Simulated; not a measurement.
**LiPb (R-3m), a vibration from a frozen displacement**

Theory: DFT r2SCAN, scalar-relativistic, plane waves, PAW. Settings: plane waves to 500 eV, k-mesh 12×12×12 (Γ-centred), Gaussian smearing 0.15 eV. Spin–orbit coupling is left out, which matters for the heavy elements here. No spin polarisation. Energies are free energies at this smearing, counted from the undisturbed cell; pressure is positive in compression.

The starting cell (as given, not relaxed at this level; it stands at 0.1 GPa, and it needn't be the usual structure):

```yaml
crystal:
  lattice:
    - [2.49350, 1.43962, 2.06267]
    - [-2.49350, 1.43962, 2.06267]
    - [0.00000, -2.87925, 2.06267]
  atoms:
    - { symbol: Li, position: [0.50000, 0.50000, 0.50000] }
    - { symbol: Pb, position: [0.00000, 0.00000, 0.00000] }
```

Every Pb atom is moved by x along the Cartesian unit vector (0.000, -0.941, -0.337); the cell and all other atoms stay fixed. The cell's volume is 44.43 Å³; the moved atoms weigh 207.200 u together and the others 6.940 u. Some rows repeat others by symmetry and weren't run.

```
  x (Å)  ΔE (meV/cell) total force on the moved atoms along the move (eV/Å) pressure (GPa)
-0.5000         225.66                                                1.0497          1.7826
-0.4375         166.31                                                0.8552          1.3573
-0.3750         118.21                                                0.6884          1.0053
-0.3125          79.82                                                0.5436          0.7188
-0.2500          49.93                                                0.4159          0.4919
-0.1875          27.59                                                0.3012          0.3200
-0.1250          12.11                                                0.1960          0.1995
-0.0625           3.00                                                0.0966          0.1280
 0.0000           0.00                                                0.0000          0.1043
 0.0625           3.00                                               -0.0966          0.1280
 0.1250          12.11                                               -0.1960          0.1995
 0.1875          27.59                                               -0.3012          0.3200
 0.2500          49.93                                               -0.4159          0.4919
 0.3125          79.82                                               -0.5436          0.7188
 0.3750         118.21                                               -0.6884          1.0053
 0.4375         166.31                                               -0.8552          1.3573
 0.5000         225.66                                               -1.0497          1.7826
```

**Question.** What frequency belongs to this motion?

**Answer.** The force constant is k = −dF/dx = 1.545 eV/Å², from the parabola through x = -0.0625, 0 and 0.0625. In every cell the moved atoms swing against the rest, so the mass is μ = m₁m₂/(m₁ + m₂) = 6.715 u, and ν̃ = 521.5 cm⁻¹ × √(|k|/μ) = 250 cm⁻¹. The pattern needn't be a normal mode: ν̃² is then a weighted mean of the squared nonzero frequencies at the zone centre of this cell, so it lies between the lowest and the highest of them.

**Question.** How far does the harmonic law reach?

**Answer.** At x = -0.500 Å, kx²/2 = 193.17 meV against the computed 225.66 meV (+16.8 %): the well stiffens in this direction at large amplitude.

**Question.** The pressure changes with x². What does that say about the frequency under compression?

**Answer.** With E = k(V)x²/2, k ∝ V^(−2γ) and x scaling with the cell as V^(1/3), P − P0 = −∂E/∂V = (2γ − 2/3) ΔE/V. At x = 0.1250 Å, V(P − P0) = 44.43 × 0.09523 / 160.2 eV = 26.41 meV and ΔE = 12.11 meV, so γ = 1/3 + V(P − P0)/(2ΔE) = 1.42. This is the Grüneisen parameter of the motion under uniform scaling of the cell: shrinking the cell evenly by 1 % in volume raises the frequency by about 1.42 %.

In a metal these slopes depend on the k mesh and the smearing.

Timing: 9 of the runs behind this (r2SCAN single point; inputs of 2 atoms) took 23 to 98 s of wall time each (median 72 s), on one thread of Arm Neoverse V1. Launch command: `dft run input.yaml --threads 1 --pin off --max-ram 2560MiB --backend cpu --events-out ev --progress --plain --runs-dir out`. The hosts were shared, so the times are rough. The program was a development build.
